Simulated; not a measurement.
**ZrO₂: a ladder of calculations**

Cell of run 1: a measured structure from the Crystallography Open Database (COD).

Space group P2_1/c (No. 14); a = 5.0701, b = 5.2095, c = 5.1975 Å, β = 98.44°.

| site | Wyckoff | site symmetry | x | y | z |
| --- | --- | --- | --- | --- | --- |
| Zr | 4e | 1 | 0.2752 | 0.0372 | 0.2091 |
| O5 | 4e | 1 | 0.0819 | 0.3562 | 0.3208 |
| O9 | 4e | 1 | 0.4441 | 0.7584 | 0.4893 |

One atom of each set is listed.

Relaxed positions (PBE, cell held):

Zr (0.2769, 0.0402, 0.2106)
O5 (0.0836, 0.3614, 0.3195)
O9 (0.4451, 0.7603, 0.4850)

All runs are DFT with the program (plane waves and PAW, scalar-relativistic unless spin–orbit coupling is named, Γ-centred meshes, Fermi–Dirac smearing where given) in this cell.

Run 1: PBE, atoms as given; 420 eV, 4×4×4 k-points, smearing 0.02 eV.
Run 2: PBE, atoms relaxed; 420 eV, 4×4×4 k-points, smearing 0.02 eV.
Run 3: r2SCAN, at the relaxed atoms; 500 eV, 4×4×4 k-points, smearing 0.02 eV.

(1) What does each run give, and what moves the gradients most?

Results:

(1) 

```
run  Zr V_zz (η)  O5 V_zz (η)   O9 V_zz (η)
  1  7.04 (0.44)  1.56 (0.69)  -1.22 (0.61)
  2  7.09 (0.32)  1.47 (0.90)  -1.33 (0.66)
  3  7.18 (0.32)  1.47 (0.96)  -1.40 (0.62)
```

V_zz in 10²¹ V/m². Against run 1, the gradient tensors on these sites move by at most 1.86 in run 2 (Zr), 1.83 in run 3 (Zr). Taken one at a time, the positions of the atoms (as given or relaxed) move the tensors on these sites by up to 1.86 (largest principal value of the change, on Zr), the functional (r2SCAN with its higher cutoff) by 0.09 (Zr).

Without spin–orbit coupling (the program notes it for Zr) the gradients can shift by some per cent, and by up to a factor of two, as the program warns. In run 1 the atoms aren't at the calculated equilibrium (largest force 0.38 eV/Å). The cell isn't the equilibrium one in runs 1, 2, 3 (calculated pressure 10, 10, 6 GPa), and the entry's cell may itself be off.

Timing: 3 timed runs behind this (inputs of 12 atoms) took 23 to 56 s of wall time each, on one thread of Arm Neoverse V1. Launch command: `dft run input.yaml --threads 1 --pin off --max-ram 2560MiB --backend cpu --events-out ev --progress --plain --runs-dir out`. The hosts were shared, and the program was a development build.
